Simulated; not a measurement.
# H4BrN: the cost of one run

Program: an electronic-structure code. Level of theory: DFT, PBE, plane-wave PAW, default files, scalar-relativistic, as far as a step names no other. These are calculated values, not measurements.

### 1 Starting point

It takes space group P4/nmm (No. 129, tetragonal). Conventional cell: a = 5.826 Å, b = 5.826 Å, c = 4.136 Å, α = 90.00°, β = 90.00°, γ = 90.00°. H (site symmetry m) has 1 N at 1.04 Å as nearest neighbours. Br (site symmetry 4mm) has 4 H at 2.36 Å as nearest neighbours. N (site symmetry -4m2) is surrounded by 4 H at 1.04 Å.

Coordinates:

```xyz
12
Lattice="5.8260 0.0000 0.0000 0.0000 5.8260 0.0000 0.0000 0.0000 4.1360" Properties=species:S:1:pos:R:3 pbc="T T T"
H     0.0000    0.8575    0.5954
H     2.0555    2.9130    0.5954
H     0.0000    4.9685    0.5954
H     3.7705    2.9130    0.5954
H     2.9130    2.0555    3.5406
H     4.9685    0.0000    3.5406
H     2.9130    3.7705    3.5406
H     0.8575    0.0000    3.5406
Br    0.0000    2.9130    1.7581
Br    2.9130    0.0000    2.3779
N     0.0000    0.0000    0.0000
N     2.9130    2.9130    0.0000
```

The earlier run gave: gap on the mesh 4.27 eV, largest force 0.019 eV/Å, pressure 0.5 GPa.

Site by site (atoms counted from 1):

| site | atoms | first shell | V_zz (10²¹ V/m²) | η | C_Q (MHz) |
| --- | --- | --- | --- | --- | --- |
| H | 1, 2, 3, 4, … | 1 N at 1.04 Å | 2.67 | 0.00 | 0.184 (²H) |
| Br | 9, 10 | 4 H at 2.36 Å; also 8 N at 3.40–3.76 Å | -3.83 | 0.00 | -23.9 (⁸¹Br) |
| N | 11, 12 | 4 H at 1.04 Å | -0.063 | 0.00 | -0.031 (¹⁴N) |

V_zz is the principal component of the electric field gradient with the largest magnitude, η = (V_xx − V_yy)/V_zz and C_Q = eQV_zz/h. Q values from Pyykkö, Mol. Phys. 116, 1328 (2018).

### 2 Trying other settings (hamiltonian.xc = revpbe, crystal.symmetry = detect: false, scf.eigensolver.kind = davidson, basis.precision = f64)

Contents of input.yaml:

```yaml
crystal:
  lattice:
    - [5.826, 0.0, 0.0]
    - [0.0, 5.826, 0.0]
    - [0.0, 0.0, 4.136]
  atoms:
    - { symbol: H, position: [0.0, 0.1471923374, 0.1439508502] }
    - { symbol: H, position: [0.3528076626, 0.5, 0.1439508502] }
    - { symbol: H, position: [0.0, 0.8528076626, 0.1439508502] }
    - { symbol: H, position: [0.6471923374, 0.5, 0.1439508502] }
    - { symbol: H, position: [0.5, 0.3528076626, 0.8560491498] }
    - { symbol: H, position: [0.8528076626, 0.0, 0.8560491498] }
    - { symbol: H, position: [0.5, 0.6471923374, 0.8560491498] }
    - { symbol: H, position: [0.1471923374, 0.0, 0.8560491498] }
    - { symbol: Br, position: [0.0, 0.5, 0.4250843236] }
    - { symbol: Br, position: [0.5, 0.0, 0.5749156764] }
    - { symbol: "N", position: [0.0, 0.0, 0.0] }
    - { symbol: "N", position: [0.5, 0.5, 0.0] }
  symmetry: { detect: false }
kpoints:
  mp_grid: { grid: [5, 5, 7] }
scf:
  occupations: { method: fermi_dirac, width: 0.02 }
  eigensolver: { kind: davidson }
hamiltonian:
  xc: revpbe
  pseudopotentials: { kind: paw }
output:
  forces: true
  stress: true
  populations: true
  efg:
    quadrupole_moments_barn: { H: 0.00285783, Br: 0.2579, "N": 0.02044 }
    contact_densities: true
  write_density: true
  write_potential: true
  elf: true
  volumetric_format: npy
basis:
  precision: f64
```

Command:

```bash
> dft run input.yaml --threads 1 --pin off --max-ram 2560MiB --backend cpu --events-out ev --progress --plain --runs-dir out
```

**Question.** How long does this run take on 1 thread of Arm Neoverse V1, shared host, and how much memory does it need?

About 55 s, with a peak of 0.43 GiB.
